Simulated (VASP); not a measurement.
The system is Sr3SnO.

```
CELL_PARAMETERS angstrom
5.12000 0.00000 0.00000
0.00000 5.12000 0.00000
0.00000 0.00000 5.12000
ATOMIC_POSITIONS crystal
Sn 0.00000 0.00000 0.00000
Sr 0.50000 0.50000 0.00000
Sr 0.50000 0.00000 0.50000
Sr 0.00000 0.50000 0.50000
O 0.50000 0.50000 0.50000
```

* Program: VASP 6.6.1
* Task: relaxation of cell and atoms
* Functional: PW91
* Potentials or basis: VASP PAW PBE potentials, release 64 (Sn_d, Sr_sv, O)
* Cutoff: 600 eV
* k mesh: 5 × 5 × 5
* Occupations: fermi-dirac, width 0.05 eV
* Spin: no spin polarisation

At the start: pressure 1.4 GPa; volume 26.84 Å³/atom.

Question: Where does the relaxation end?

Answer: Over 3 steps the energy falls by 3.4 meV/atom and the volume is 27.64 Å³/atom (+3.0 %); space group Pm-3m (No. 221, to 0.05 Å).

The path:
```tsv
step	energy change (eV)	largest force (eV/Å)	pressure (GPa)	volume (Å³)
1	0.0000	0.0000	1.41	134.22
2	-0.0167	0.0000	-0.20	138.85
3	-0.0171	0.0000	0.00	138.22
```

Final structure:
```
Sn Sr O
1.0
     5.17042    0.00000    0.00000
     0.00000    5.17042    0.00000
     0.00000    0.00000    5.17042
Sn Sr O
1 3 1
Direct
  0.00000 0.00000 0.00000
  0.50000 0.50000 0.00000
  0.50000 0.00000 0.50000
  0.00000 0.50000 0.50000
  0.50000 0.50000 0.50000
```

Caveat: the PAW data sets were made with another functional, which shifts forces and pressure a little.

Time and hardware: the PW91 cell relaxation behind this (5 atoms in its input) needed 5.3 min (wall time) on one MPI rank of AMD EPYC 7571. Command: `mpirun -np 1 vasp_std > vasp.out`. The host was shared with other jobs, which can slow a run.
